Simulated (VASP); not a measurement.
The system is SrAlSi.

```
Sr Al Si
1.0
     4.24978    0.00000    0.00000
    -2.12489    3.68042    0.00000
     0.00000    0.00000    4.77950
Sr Al Si
1 1 1
Cartesian
  0.0000 0.0000 0.0000
  2.1249 1.2268 2.3897
  0.0000 2.4536 2.3897
```

Measurements of this composition are mostly on another form, of space group No. 191.

| Item | Value |
| --- | --- |
| Program | VASP 6.6.1 |
| Task | relaxation of cell and atoms |
| Functional | AM05 |
| Potentials or basis | VASP PAW PBE potentials, release 64 (Sr_sv, Al, Si) |
| Cutoff | 600 eV |
| k mesh | 12 × 12 × 8 |
| Occupations | methfessel-paxton, width 0.1 eV |
| Spin | no spin polarisation |

At the start: pressure -1.1 GPa; volume 24.92 Å³/atom.

Problem. Where does the relaxation end?

Solution. Over 5 steps the energy falls by 3.9 meV/atom and the volume is 24.22 Å³/atom (-2.8 %); space group P-6m2 (No. 187, to 0.05 Å).

Step by step:
```csv
step,energy change (eV),largest force (eV/Å),pressure (GPa),volume (Å³)
1,0.0000,0.0000,-1.12,74.76
2,-0.0087,0.0000,0.15,72.88
3,-0.0087,0.0000,0.26,72.73
4,-0.0114,0.0000,0.06,72.68
5,-0.0117,0.0000,-0.03,72.65
```

Final structure:
```
Sr Al Si
1.0
     4.24524    0.00000    0.00000
    -2.12262    3.67648    0.00000
     0.00000    0.00000    4.65452
Sr Al Si
1 1 1
Direct
  0.00000 0.00000 0.00000
  0.66667 0.33333 0.50000
  0.33333 0.66667 0.50000
```

Caveat: the PAW data sets were made with another functional, which shifts forces and pressure a little.

The AM05 cell relaxation behind this (3 atoms in its input) needed 2.7 min of wall time on one MPI rank of Intel Xeon Platinum 8488C (Sapphire Rapids). Launch command: `mpirun -np 1 vasp_std > vasp.out`. The host was shared with other jobs.
